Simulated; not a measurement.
# TlCl under changes of volume

One of the cells (28.179 Å³/atom); the others are scaled copies at fixed shape and fractional positions:

```
Tl Cl
1.0
     3.83400    0.00000    0.00000
     0.00000    3.83400    0.00000
     0.00000    0.00000    3.83400
Tl Cl
1 1
Direct
  0.00000 0.00000 0.00000
  0.50000 0.50000 0.50000
```

```yaml
Program: an electronic-structure code
Functional: LDA
Potentials_or_basis: built-in PAW
Cutoff: "420 eV (not typed: the program's choice for these potentials)"
k_mesh: 7 × 7 × 7
Occupations: fermi-dirac, width 0.05 eV
Spin: no spin polarisation
```

| volume (Å³/atom) | energy over the lowest point (meV/atom) | pressure (GPa) | gap on the mesh (eV) |
| --- | --- | --- | --- |
| 26.488 | 0.00 | -1.7 | 2.28 |
| 27.052 | 6.85 | -2.2 | 2.31 |
| 27.615 | 15.60 | -2.7 | 2.33 |
| 28.179 | ? | ? | ? |
| 28.743 | 37.78 | -3.5 | 2.37 |
| 29.306 | 50.81 | -3.9 | 2.39 |
| 29.870 | 64.90 | -4.1 | 2.41 |

Problem. What does the run at 28.179 Å³/atom give?

Solution. Energy over the lowest point 25.98 meV/atom; pressure -3.2 GPa; gap on the mesh 2.35 eV.

Worked out: A Birch-Murnaghan fit of order 3 (a polynomial in V^(-2/3)) to the other rows has no minimum within the range. It gives 25.98 meV/atom at 28.179 Å³/atom, against the run's 25.98, and -dE/dV = -3.2 GPa, against -3.2. A straight line through the other rows of the gap, of slope 1.05 eV per unit of ln V (its deformation potential), gives 2.35 eV, against the run's 2.35.

Energies are extrapolated to zero smearing.

Caveats: odd divisions of the mesh miss points on the zone boundary, where band edges often lie, so the gap on the mesh can be too wide; spin-orbit coupling is left out, which as a rule narrows the gap of such compounds by several tenths of an eV; the PAW data sets come from PBE, with cores solved anew for the run's functional, which leaves a small shift of forces and pressure.

A mesh can miss the band edges.

Run times: 7 timed runs behind this (LDA single point; inputs of 2 atoms) took 0.75 to 1 s of wall time each (median 0.82 s), on one thread of Intel Xeon at 2.3 GHz. Launch command: `dft run input.yaml --threads 1 --pin off --max-ram 3584MiB --backend cpu --events-out ev --progress --plain --runs-dir out`. The hosts were shared, and the program was a development build.
